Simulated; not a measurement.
What does this script print? It uses the DFT code, driven from Python.

The script, `deck_al2o3.py`:
```python
"""Al2O3 from an input typed as a mapping."""

import json

import dft as az

inputs = {
    "crystal": {
        "lattice": [
            [2.3988, 1.384948, 4.462709],
            [-2.3988, 1.384948, 4.462709],
            [0.0, -2.769896, 4.462709],
        ],
        "atoms": [
            {"symbol": "Al", "position": [0.0, 0.0, 0.0]},
            {"symbol": "Al", "position": [0.5, 0.5, 0.5]},
            {"symbol": "Al", "position": [0.693198, 0.693198, 0.693198]},
            {"symbol": "Al", "position": [0.306802, 0.306802, 0.306802]},
            {"symbol": "O", "position": [0.396038, 0.107973, 0.720361]},
            {"symbol": "O", "position": [0.892027, 0.279639, 0.603962]},
            {"symbol": "O", "position": [0.279639, 0.603962, 0.892027]},
            {"symbol": "O", "position": [0.720361, 0.396038, 0.107973]},
            {"symbol": "O", "position": [0.107973, 0.720361, 0.396038]},
            {"symbol": "O", "position": [0.603962, 0.892027, 0.279639]},
        ],
    },
    "kpoints": {"mp_grid": {"grid": [4, 4, 4]}},
    "hamiltonian": {"xc": "pbesol"},
    "scf": {"occupations": {"method": "fixed"}},
    "basis": {"ecutwfc": 510},
    "output": {"forces": True, "stress": True, "eigenvalues": True},
}

outcome = az.Session.from_dict(inputs).plan(threads=1).execute()
summary = outcome.report

n_atoms = len(summary["lattice"]["sites"])
print("F =", round(summary["free_energy_ev"], 4), "eV for", n_atoms, "atoms")
print("E(sigma -> 0) =", round(summary["energy_sigma0_ev"], 4), "eV, TS =", round(summary["entropy_ts_ev"], 5), "eV")
print("closed by", summary["closed_by"], "after", summary["n_iterations"], "iterations")

print("band  energy (eV)  occupation, at k =", summary["kpoints_frac"][0])
for band, (e, occ) in enumerate(zip(summary["eigenvalues_ev"][0], summary["occupations"][0]), start=1):
    print(f"{band:4d} {e:12.4f} {occ:9.4f}")

print("doubts on the final state:", summary["published_state_doubts"] or "none")
print("warnings:", sorted({n["data"]["kind"] for n in outcome.notices if n["data"].get("severity") in ("warning", "doubt")}) or "none")

keep = ["free_energy_ev", "energy_sigma0_ev", "fermi_energy_ev", "n_iterations", "converged", "magnetization_mub", "n_kpoints"]
with open("al2o3.json", "w") as handle:
    json.dump({key: summary[key] for key in keep}, handle, indent=1)
```

Running `python deck_al2o3.py` prints:
```text
F = -5478.1508 eV for 10 atoms
E(sigma -> 0) = -5478.1508 eV, TS = 0.0 eV
closed by deck_thresholds after 6 iterations
band  energy (eV)  occupation, at k = [0.0, 0.0, 0.0]
   1     -12.2922    2.0000
   2      -9.8660    2.0000
   3      -9.5170    2.0000
   4      -9.5170    2.0000
   5      -9.5030    2.0000
   6      -9.5030    2.0000
   7       0.1999    2.0000
   8       1.3262    2.0000
   9       1.7323    2.0000
  10       1.7323    2.0000
  11       2.0215    2.0000
  12       2.3421    2.0000
  13       2.3421    2.0000
  14       3.7791    2.0000
  15       4.0494    2.0000
  16       5.4730    2.0000
  17       5.4730    2.0000
  18       5.8782    2.0000
  19       5.8782    2.0000
  20       6.0925    2.0000
  21       6.0925    2.0000
  22       6.8272    2.0000
  23       6.8544    2.0000
  24       6.8544    2.0000
  25      12.8344    0.0000
  26      15.7503    0.0000
  27      17.6789    0.0000
  28      18.4532    0.0000
  29      18.4532    0.0000
  30      18.4754    0.0000
  31      19.1938    0.0000
  32      19.4934    0.0000
doubts on the final state: none
warnings: none
```

`al2o3.json`, as written:
```json
{
 "free_energy_ev": -5478.150828436255,
 "energy_sigma0_ev": -5478.150828436255,
 "fermi_energy_ev": 6.864975861533482,
 "n_iterations": 6,
 "converged": true,
 "magnetization_mub": 0.0,
 "n_kpoints": 14
}
```

Caveats:
- Absolute energies stand on the zero of these potentials, so only differences at equal settings mean something. A total without «per atom» is that of the cell as typed.
- This cell is a computed structure, which may not be the phase found in nature.
- Levels are Kohn-Sham eigenvalues on this mesh.
- Run time: 2.3 s on 1 thread of Intel(R) Xeon(R) Platinum 8488C (Sapphire Rapids) (shared host), peak memory 0.43 GiB.

(Lines on the test bed's own set-up are left out of the output.)
